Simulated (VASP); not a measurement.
Set up this calculation in VASP 6.6.1, as the native input.

| Property | Result |
| --- | --- |
| Task | single point |
| Functional | PBE |
| Potentials or basis | VASP PAW PBE potentials, release 64 (Nb_sv, B) |
| Cutoff | 520 eV |
| k mesh | 12 × 12 × 12 |
| Occupations | fermi-dirac, width 0.05 eV |
| Spin | no spin polarisation |
| Further INCAR settings | ALGO = Normal; EDIFF = 1e-07; NBANDS = 34 |

The structure of Nb3B4 lies in POSCAR:

```
Nb3B4
1.0
   -1.5685000000      1.6525000000      7.4100000000
    1.5685000000     -1.6525000000      7.4100000000
    1.5685000000      1.6525000000     -7.4100000000
Nb B
3 4
Direct
    0.0000000000      0.5000000000      0.5000000000
    0.8200000000      0.8200000000      0.0000000000
    0.1800000000      0.1800000000      0.0000000000
    0.6240000000      0.6240000000      0.0000000000
    0.3760000000      0.3760000000      0.0000000000
    0.5560000000      0.0560000000      0.5000000000
    0.4440000000      0.9440000000      0.5000000000
```

These files were run (other wordings do the same):

INCAR

```
SYSTEM = Nb3B4
  PREC = Accurate
  ENCUT = 520
  EDIFF = 1E-7
  ISMEAR = -1
  SIGMA = 0.05
  LREAL = .False.
  LASPH = .True.
  NELM = 60
  ALGO = Normal
  ISIF = 2
  LWAVE = .False.
  LCHARG = .False.
  GGA = PE
  NBANDS = 34
```

KPOINTS

```
Automatic mesh
0
Gamma
  12 12 12
  0 0 0
```

Potentials or basis: VASP PAW PBE potentials, release 64 (Nb_sv, B).

The run is started by

```bash
$ cat potpaw_PBE.64/Nb_sv/POTCAR potpaw_PBE.64/B/POTCAR > POTCAR
$ mpirun -np 1 vasp_std > vasp.out
```

Results of the run:

- Pressure: -7.5 GPa
- Largest force: 2.678 eV/Å
- Band gap on the k mesh: none (metal or under the smearing width)

Caveat: forces of over 1 eV/Å show positions far from the minimum, so gaps and moduli don't describe the material at rest.

Run time: 61 min on 1 thread of Intel(R) Xeon(R) Platinum 8259CL CPU @ 2.50GHz (Skylake/Cascade Lake) (shared host), peak memory 0.88 GiB.
